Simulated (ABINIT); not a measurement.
Runs of ABINIT 10.8.3 (patched build) on SbAs. The structure is trigonal, space group R3m (No. 160). Conventional cell: a = 4.065 Å, b = 4.065 Å, c = 11.150 Å, α = 90.00°, β = 90.00°, γ = 120.00°. Around Sb (site symmetry 3m) lie 3 As at 2.73 Å. Around As (site symmetry 3m) lie 3 Sb at 2.73 Å. The cell is a database's computed one.

| task | level | potentials or basis | cutoff (eV) | fine-grid cutoff | gap on the mesh (eV) | largest force (eV/Å) |
| --- | --- | --- | --- | --- | --- | --- |
| band structure | PBEsol | JTH PAW PBE v2.0 sp | 544 | 1088.46 eV | none | 0.17 |
| band structure | BP86 | JTH PAW PBE v2.0 | 408 | 816.342 eV | none | 0.14 |
| band structure | LDA | JTH PAW LDA v2.0 | 408 | 816.342 eV | none | - |
| band structure | RPBE | JTH PAW PBE v2.0 | 408 | 816.342 eV | none | (a) |

Alike in all rows: no spin polarisation; cell as given; k mesh 8 × 8 × 8; smearing fermi-dirac 0.05 eV.

Estimate the missing entries.

(a) 0.21.

Caveats: spin-orbit coupling is left out, which moves the levels of the heavy elements; the PAW data sets were made with another functional, which shifts forces and pressure a little (some runs); this set keeps more shells in the core, which shifts pressures and gaps (some runs).

A k mesh can miss the band edges, and the runs leave out spin-orbit coupling on As, Sb.

A gap of «none» marks a metal or a gap under the smearing width.

The runs don't all hold the same shells in valence.

Runs at the PBE level aren't shown here.

Wall time of the runs with 2 atoms in the input: PBEsol band structure, 32 s; LDA band structure, 42 s; BP86 band structure, 49 s; RPBE band structure, 52 s. They ran on one thread of Arm Neoverse V2. Launch command: `abinit run.abi > log 2>&1`. This isn't a like-for-like benchmark. The hosts were shared, so the times are rough.
